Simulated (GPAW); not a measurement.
Crystal: MnPt.

```
CELL_PARAMETERS angstrom
2.83000 0.00000 0.00000
0.00000 2.83000 0.00000
0.00000 0.00000 3.66000
ATOMIC_POSITIONS crystal
Pt 0.50000 0.50000 0.50000
Mn 0.00000 0.00000 0.00000
```

Base run:

```yaml
Program: GPAW 26.7.0
Functional: revPBE
Potentials_or_basis: the program's PAW data sets (release 1.2.1) made for this functional
Cutoff: 600 eV
Basis: pw
k_mesh: 9 × 9 × 7
Occupations: fermi-dirac, width 0.05 eV
Spin: collinear spin, ferromagnetic start
Starting_moments: "[0.0, 4.0] μB"
```

Its results: pressure 8.6 GPa; net moment 4.17 μB per cell; site moments Pt +0.35; Mn +3.66 μB.

**Question.** The run is repeated on the same cell with these changes: functional from revPBE to RPBE. What comes out?

**Answer.** Pressure 10.1 GPa; net moment 4.19 μB per cell; site moments Pt +0.35; Mn +3.68 μB.

Time and hardware: of two timed runs behind this (inputs of 2 atoms), the shorter needed 1.7 min of wall time and the longer 1.8 min, on one thread of Arm Neoverse V1. The hosts were shared, so the times are rough.
